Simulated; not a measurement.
Relaxed (001) slab cut from TaAs (space group I4_1md (No. 109)); the slab's formula is TaAs, its outer planes Ta (top) and As (bottom):

```
CELL_PARAMETERS angstrom
3.42870 0.00000 0.00000
0.00000 3.42870 0.00000
0.00000 0.00000 25.63283
ATOMIC_POSITIONS crystal
As 0.00000 0.00000 0.29314
Ta 0.00000 0.50000 0.36771
As 0.50000 0.00000 0.40639
Ta 0.00000 0.00000 0.48215
As 0.50000 0.50000 0.51908
Ta 0.50000 0.00000 0.59438
As 0.00000 0.50000 0.63313
Ta 0.50000 0.50000 0.70402
```

Theory: DFT PBEsol, scalar-relativistic, plane waves, PAW. Plane waves to 420 eV, a k mesh through Γ of 10×10×1 on the computed 8-atom cell and Gaussian smearing (0.10 eV); no spin polarisation. A dipole correction removes the field between periodic images along c.

The potential is the smooth part; its values at the atoms depend on the PAW datasets.

Q: How does the plane-averaged electrostatic potential energy of an electron run along c, counted from the Fermi level?

A:
| z (Å) | V (eV) |
| --- | --- |
| 2.56 | 5.36 |
| 2.85 | 5.36 |
| 3.13 | 5.36 |
| 3.42 | 5.36 |
| 3.70 | 5.35 |
| 3.99 | 5.35 |
| 4.27 | 5.35 |
| 4.56 | 5.35 |
| 4.84 | 5.34 |
| 5.13 | 5.31 |
| 5.41 | 5.26 |
| 5.70 | 5.13 |
| 5.98 | 4.84 |
| 6.27 | 4.20 |
| 6.55 | 2.68 |
| 6.84 | -0.02 |
| 7.12 | -0.99 |
| 7.41 | -0.53 |
| 7.69 | -0.87 |
| 7.97 | -1.92 |
| 8.26 | -1.84 |
| 8.54 | -2.30 |
| 8.83 | -5.84 |
| 9.11 | -10.66 |
| 9.40 | -14.10 |
| 9.68 | -14.85 |
| 9.97 | -11.69 |
| 10.25 | -6.77 |
| 10.54 | -3.73 |
| 10.82 | -3.20 |
| 11.11 | -2.52 |
| 11.39 | -1.94 |
| 11.68 | -4.61 |
| 11.96 | -9.28 |
| 12.25 | -13.48 |
| 12.53 | -15.34 |
| 12.82 | -13.05 |
| 13.10 | -8.06 |
| 13.39 | -4.37 |
| 13.67 | -3.42 |
| 13.96 | -2.83 |
| 14.24 | -2.01 |
| 14.53 | -4.29 |
| 14.81 | -8.80 |
| 15.09 | -13.07 |
| 15.38 | -15.01 |
| 15.66 | -13.51 |
| 15.95 | -8.82 |
| 16.23 | -4.70 |
| 16.52 | -3.45 |
| 16.80 | -3.34 |
| 17.09 | -2.91 |
| 17.37 | -4.80 |
| 17.66 | -8.90 |
| 17.94 | -12.04 |
| 18.23 | -11.45 |
| 18.51 | -7.57 |
| 18.80 | -3.20 |
| 19.08 | 0.12 |
| 19.37 | 1.94 |
| 19.65 | 2.92 |
| 19.94 | 3.45 |
| 20.22 | 3.75 |
| 20.51 | 3.90 |
| 20.79 | 3.99 |
| 21.08 | 4.03 |
| 21.36 | 4.05 |
| 21.65 | 4.07 |
| 21.93 | 4.07 |
| 22.22 | 4.07 |
| 22.50 | 4.08 |
| 22.78 | 4.08 |

The vacuum level lies 4.08 eV (top face) and 5.36 eV (bottom face) above the Fermi level.

Spin-orbit coupling is left out, which matters for the bands of heavy elements.

Cost: 1 run of about 6.6 core-minutes, on Intel Xeon Platinum 8259CL (Skylake/Cascade Lake) (shared hosts).